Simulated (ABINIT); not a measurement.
Crystal: La3InN.

```
La In N
1.0
     5.12750    0.00000    0.00000
     0.00000    5.12750    0.00000
     0.00000    0.00000    5.12750
La In N
3 1 1
Cartesian
  2.5638 0.0000 2.5638
  0.0000 2.5638 2.5638
  2.5638 2.5638 0.0000
  0.0000 0.0000 0.0000
  2.5638 2.5638 2.5638
```

```yaml
Program: ABINIT 10.8.3 (patched build)
Task: single point
Functional: PBE
Potentials_or_basis: JTH PAW PBE v2.0
Cutoff: 707 eV
k_mesh: 5 × 5 × 5
Occupations: fermi-dirac, width 0.05 eV
Spin: no spin polarisation
```

On this cell: pressure 0.8 GPa; largest force zero by symmetry; band gap on the k mesh none (metal or under the smearing width).

The same run follows on a disturbed copy (atoms moved at random, drawn with an rms of 0.05 Å):

```
La In N
1.0
     5.12750    0.00000    0.00000
     0.00000    5.12750    0.00000
     0.00000    0.00000    5.12750
La In N
3 1 1
Direct
  0.50140 0.99756 0.49944
  0.00307 0.49908 0.49588
  0.49983 0.50168 0.00382
  0.00469 0.00669 0.00393
  0.50152 0.49729 0.49825
```

Q: What does the disturbed cell give?

A: The energy (extrapolated to zero smearing) moves by +1.7 meV/atom; pressure 0.8 GPa; largest force 0.213 eV/Å; band gap on the k mesh none (metal or under the smearing width).

Forces on the atoms (eV/Å):
```
La   0.042  0.091  0.082
La  -0.067 -0.005  0.137
La   0.066 -0.043 -0.197
In  -0.053 -0.094 -0.070
N    0.012  0.051  0.049
```

Of two timed runs behind this (PBE single point; inputs of 5 atoms), the shorter took 2.2 min of wall time and the longer 13 min, on one thread of Arm Neoverse V1. Launch command: `abinit run.abi > log 2>&1`. The hosts were shared, so the times are rough.
